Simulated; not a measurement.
The system is NbRh.

```xyz
2
Lattice="2.8420 0.0000 0.0000 0.0000 2.8420 0.0000 0.0000 0.0000 3.8090" Properties=species:S:1:pos:R:3 pbc="T T T"
Rh    1.4210    1.4210    1.9045
Nb    0.0000    0.0000    0.0000
```

* Program: an electronic-structure code
* Task: relaxation of cell and atoms
* Functional: PBEsol
* Dispersion: D4
* Potentials or basis: built-in PAW
* Cutoff: 420 eV (not typed: the program's choice for these potentials)
* k mesh: 9 × 9 × 7
* Occupations: fermi-dirac, width 0.05 eV
* Spin: no spin polarisation

At the start: volume 15.38 Å³/atom.

**Question.** How do energy, volume and symmetry change on relaxing?

**Answer.** It ends after 5 steps and the volume is 15.10 Å³/atom (-1.8 %); space group P4/mmm (No. 123, to 0.05 Å).

Step by step:
| step | energy change (eV) | largest force (eV/Å) | volume (Å³) |
| --- | --- | --- | --- |
| 1 | 0.0000 | 0.0000 | 30.77 |
| 2 | -0.0114 | 0.0000 | 30.24 |
| 3 | -0.0115 | 0.0000 | 30.21 |
| 4 | -0.0115 | 0.0000 | 30.20 |
| 5 | -0.0113 | 0.0000 | 30.20 |

Final structure:
```xyz
2
Lattice="2.8090 0.0000 0.0000 0.0000 2.8090 0.0000 0.0000 0.0000 3.8281" Properties=species:S:1:pos:R:3 pbc="T T T"
Rh    1.4045    1.4045    1.9140
Nb    0.0000    0.0000    0.0000
```

Caveat: the plane-wave basis is chosen anew once the cell has moved, so the energies of steps on either side of that aren't comparable; pairwise dispersion overbinds metals, which lowers pressure and volume; the PAW data sets come from PBE, with cores solved anew for the run's functional, which leaves a small shift of forces and pressure.

Run time: the PBEsol+D4 cell relaxation behind this (2 atoms in its input) took 7.6 s of wall time on 2 threads of Arm Neoverse V1, with a peak memory of 0.33 GiB. The command was `dft run input.yaml --threads 2 --pin off --max-ram 5632MiB --backend cpu --events-out ev --progress --plain --runs-dir out`. The host was shared, so the time is rough. The program was a development build.
